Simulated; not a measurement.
## AlP under changes of volume

One of the cells (20.246 Å³/atom); the others are scaled copies at fixed shape and fractional positions:

```
P Al
1.0
     0.00000    2.72550    2.72550
     2.72550    0.00000    2.72550
     2.72550    2.72550    0.00000
P Al
1 1
Direct
  0.75000 0.75000 0.75000
  0.00000 0.00000 0.00000
```

```yaml
Program: an electronic-structure code
Functional: PBE0
Potentials_or_basis: built-in PAW
Cutoff: "420 eV (not typed: the program's choice for these potentials)"
k_mesh: 4 × 4 × 4
Occupations: fermi-dirac, width 0.05 eV
Spin: no spin polarisation
```

```tsv
volume (Å³/atom)	energy over the lowest point (meV/atom)	pressure (GPa)	gap on the mesh (eV)
19.031	37.67	8.4	2.84
19.436	?	?	?
19.841	7.88	3.6	2.92
20.246	1.48	1.5	2.96
20.651	0.00	-0.3	3.00
21.056	3.02	-2.0	3.03
21.461	10.03	-3.5	3.06
```

**Question.** What does the run at 19.436 Å³/atom give?

**Answer.** Energy over the lowest point 19.76 meV/atom; pressure 5.9 GPa; gap on the mesh 2.88 eV.

Worked out: A Birch-Murnaghan fit of order 3 (a polynomial in V^(-2/3)) to the other rows has its minimum at 20.57 Å³/atom with B0 = V·E''(V) = 91 GPa and B' = 4.1. It gives 19.75 meV/atom at 19.436 Å³/atom, against the run's 19.76, and -dE/dV = 5.9 GPa, against 5.9. A straight line through the other rows of the gap, of slope 1.85 eV per unit of ln V, gives 2.88 eV, against the run's 2.88.

Energies are extrapolated to zero smearing.

Caveats: all runs use coarse meshes; the PAW data sets come from PBE, with cores solved anew for the run's functional, which leaves a small shift of forces and pressure; the thresholds are loose for stress.

A mesh can miss the band edges.

Run times: 7 timed runs behind this (PBE0 single point; inputs of 2 atoms) took 15 to 26 s of wall time each (median 18 s), on 2 threads of Intel Xeon at 2.5 GHz (Skylake/Cascade Lake). Launch command: `dft run input.yaml --threads 2 --pin off --max-ram 5632MiB --backend cpu --events-out ev --progress --plain --runs-dir out`. The hosts were shared, so the times are rough. The program was a development build.
